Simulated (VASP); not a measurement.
BaMg2Sb2:

```
CELL_PARAMETERS angstrom
4.77000 0.00000 0.00000
-2.38500 4.13094 0.00000
0.00000 0.00000 8.10000
ATOMIC_POSITIONS crystal
Ba 0.00000 0.00000 0.00000
Mg 0.33333 0.66667 0.62470
Mg 0.66667 0.33333 0.37530
Sb 0.33333 0.66667 0.26800
Sb 0.66667 0.33333 0.73200
```

* Program: VASP 6.6.1
* Task: relaxation of cell and atoms
* Functional: PBE
* Potentials or basis: VASP PAW PBE potentials, release 64 (Ba_sv, Mg, Sb)
* Cutoff: 600 eV
* k mesh: 9 × 9 × 4
* Occupations: gaussian, width 0.02 eV
* Spin: no spin polarisation

At the start: pressure 1.4 GPa; volume 31.92 Å³/atom.

Where does the relaxation end?

Over 10 steps the energy falls by 4.7 meV/atom and the volume is 33.05 Å³/atom (+3.5 %); space group P-3m1 (No. 164, to 0.05 Å).

The path:
```
step  energy change (eV)  largest force (eV/Å)  pressure (GPa)  volume (Å³)
   1              0.0000                0.0596            1.39       159.61
   2             -0.0228                0.0398           -0.21       166.08
   3             -0.0234                0.0268            0.00       165.13
   4             -0.0234                0.0264            0.03       165.02
   5             -0.0235                0.0214            0.03       165.05
   6             -0.0237                0.0064            0.03       165.14
   7             -0.0237                0.0097            0.03       165.16
   8             -0.0237                0.0050           -0.04       165.41
   9             -0.0237                0.0048           -0.02       165.33
  10             -0.0237                0.0046            0.00       165.24
```

Final structure:
```
Ba Mg Sb
1.0
     4.81937    0.00000    0.00000
    -2.40969    4.17370    0.00000
     0.00000    0.00000    8.21509
Ba Mg Sb
1 2 2
Direct
  0.00000 0.00000 0.00000
  0.33333 0.66667 0.62385
  0.66667 0.33333 0.37615
  0.33333 0.66667 0.26829
  0.66667 0.33333 0.73171
```

Cost: the PBE cell relaxation behind this (5 atoms in its input) needed 11 min of wall time on one MPI rank of Intel Xeon Platinum 8375C (Ice Lake). Command: `mpirun -np 1 vasp_std > vasp.out`. The host was shared with other jobs, which can slow a run.
